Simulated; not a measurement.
## FeO under changes of volume

One of the cells (10.695 Å³/atom); the others are scaled copies at fixed shape and fractional positions:

```xyz
2
Lattice="-1.6021 1.6021 2.0834 1.6021 -1.6021 2.0834 1.6021 1.6021 -2.0834" Properties=species:S:1:pos:R:3 pbc="T T T"
Fe    0.0000    0.0000    0.0000
O     0.0000    0.0000    2.0834
```

The cell comes from a database or a generator and needn't be the stable form of this composition.

| Item | Value |
| --- | --- |
| Program | unnamed code |
| Functional | r2SCAN |
| Potentials or basis | all-electron LAPW, scalar-relativistic |
| Cutoff | 376 eV (chosen from the basis error) |
| Basis error allowed | 0.001 eV/atom |
| k mesh | 12 × 12 × 12 |
| Occupations | fermi-dirac, width 0.05 eV |
| Spin | collinear spin, ferromagnetic start |
| Starting moments | [3.0, 0.0] μB |

```csv
volume (Å³/atom),energy over the lowest point (meV/atom),pressure (GPa)
10.053,0.00,-2.5
10.267,?,?
10.481,15.54,-9.0
10.695,29.37,-11.8
10.909,46.63,-14.2
11.123,66.93,-16.3
11.337,89.90,-18.2
```

What does the run at 10.267 Å³/atom give?

Energy over the lowest point 5.59 meV/atom; pressure -6.0 GPa.

Worked out: A Birch-Murnaghan fit of order 3 (a polynomial in V^(-2/3)) to the other rows has its minimum at 9.92 Å³/atom, just outside them, with B0 = V·E''(V) = 185 GPa and B' = 4.7 at fixed shape and positions, which overstates the stiffness. It gives 5.58 meV/atom at 10.267 Å³/atom, against the run's 5.59, and -dE/dV = -5.9 GPa, against -6.0.

Energies are extrapolated to zero smearing.

Caveats: a cell with one magnetic atom can't hold antiferromagnetic order, which such compounds often take.

Time and hardware: 7 timed runs behind this (r2SCAN single point; inputs of 2 atoms) needed 5.2 to 8 min of wall time each (median 6.8 min), on 2 threads of Arm Neoverse V2. Launch command: `dft run input.yaml --threads 2 --pin off --max-ram 6144MiB --backend cpu --events-out ev --progress --plain --runs-dir out`. The hosts were shared, and the program was a development build.
